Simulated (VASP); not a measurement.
Set up this calculation in VASP 6.6.1, as the native input.

- Task: electric field gradients
- Functional: r2SCAN
- Potentials or basis: VASP PAW PBE potentials, release 64 (Cu, Cl)
- Cutoff: 520 eV
- k mesh: 10 × 10 × 10
- Occupations: fermi-dirac, width 0.03 eV
- Spin: no spin polarisation
- Dipole correction: no
- Further INCAR settings: ALGO = Normal; EDIFF = 1e-08; NBANDS = 16

CuCl:

```
Cu Cl
1.0
     1.88605    1.08891    3.02348
    -1.88605    1.08891    3.02348
     0.00000   -2.17782    3.02348
Cu Cl
1 1
Direct
  0.01131 0.01131 0.01131
  0.75569 0.75569 0.75569
```

The cell is a database's computed one.

The cell isn't the ideal one: volume scaled by 0.97, PAW files.

These files were run (other wordings do the same):

POSCAR

```
CuCl
1.0
    1.8860508984      1.0889119939      3.0234792596
   -1.8860508984      1.0889119939      3.0234792596
    0.0000000000     -2.1778239878      3.0234792596
Cu Cl
1 1
Direct
    0.0113060300      0.0113060300      0.0113060300
    0.7556926400      0.7556926400      0.7556926400
```

INCAR.step1

```
SYSTEM = CuCl
PREC = Accurate
ENCUT = 520
ISMEAR = -1
SIGMA = 0.03
LREAL = .FALSE.
LASPH = .TRUE.
NELM = 100
NBANDS = 16
GGA = PE
ALGO = Normal
EDIFF = 1E-4
LWAVE = .TRUE.
LCHARG = .FALSE.
```

INCAR.step2

```
SYSTEM = CuCl
PREC = Accurate
ENCUT = 520
EDIFF = 1E-8
ISMEAR = -1
SIGMA = 0.03
LREAL = .FALSE.
LASPH = .TRUE.
NELM = 100
ALGO = Normal
ISIF = 2
LWAVE = .FALSE.
LCHARG = .FALSE.
METAGGA = R2SCAN
LMIXTAU = .TRUE.
LEFG = .TRUE.
NBANDS = 16
ISTART = 1
```

KPOINTS

```
regular mesh
0
G
  10 10 10
  0 0 0
```

Potentials or basis: VASP PAW PBE potentials, release 64 (Cu, Cl).

Command:

```bash
$ cat potpaw_PBE.64/Cu/POTCAR potpaw_PBE.64/Cl/POTCAR > POTCAR
$ cp INCAR.step1 INCAR
$ mpirun -np 1 vasp_std > vasp.out
$ cp INCAR.step2 INCAR
$ mpirun -np 1 vasp_std > vasp.out
```

Results of the run:

| Item | Value |
| --- | --- |
| Pressure | 2.0 GPa |
| Largest force | 0.022 eV/Å |
| Band gap on the k mesh | 1.01 eV, direct |

Caveat: the PAW data sets were made with another functional, which shifts forces and pressure a little.

It took 4.7 min on 1 thread of AMD EPYC 7R13 Processor (Zen 3), with other jobs on the host, peak memory 0.18 GiB.
